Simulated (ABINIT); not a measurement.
V: equation of state with PBE+D3(BJ)

Crystal: V.

```
V
1.0
    -1.51435    1.51435    1.51435
     1.51435   -1.51435    1.51435
     1.51435    1.51435   -1.51435
V
1
Direct
  0.00000 0.00000 0.00000
```

| Property | Result |
| --- | --- |
| Program | ABINIT 10.8.3 (patched build) |
| Task | equation of state |
| Functional | PBE |
| Dispersion | D3(BJ) |
| Potentials or basis | JTH PAW PBE v2.0 |
| Cutoff | 408 eV |
| k mesh | 12 × 12 × 12 |
| Occupations | fermi-dirac, width 0.05 eV |
| Spin | collinear spin, ferromagnetic start |
| Starting moments | [2.0] μB |

The equilibrium volume is 12.89 Å³/atom (rough: see the caveat) and the bulk modulus is 198 GPa (rough).

Energy against volume, from the lowest point:
```
volume (Å³/atom)  energy (meV/atom)
          13.058               0.00
          13.336               7.58
          13.613              21.43
          13.891              40.90
          14.169              65.44
          14.447              94.54
          14.725             127.75
```

Wall time 87 s on 1 thread of Arm Neoverse V1, with other jobs on the host, peak memory 0.14 GiB.

Caveat: pressures at fixed basis lie under the slope of the energies; the minimum lies near or beyond the end of the volumes run.
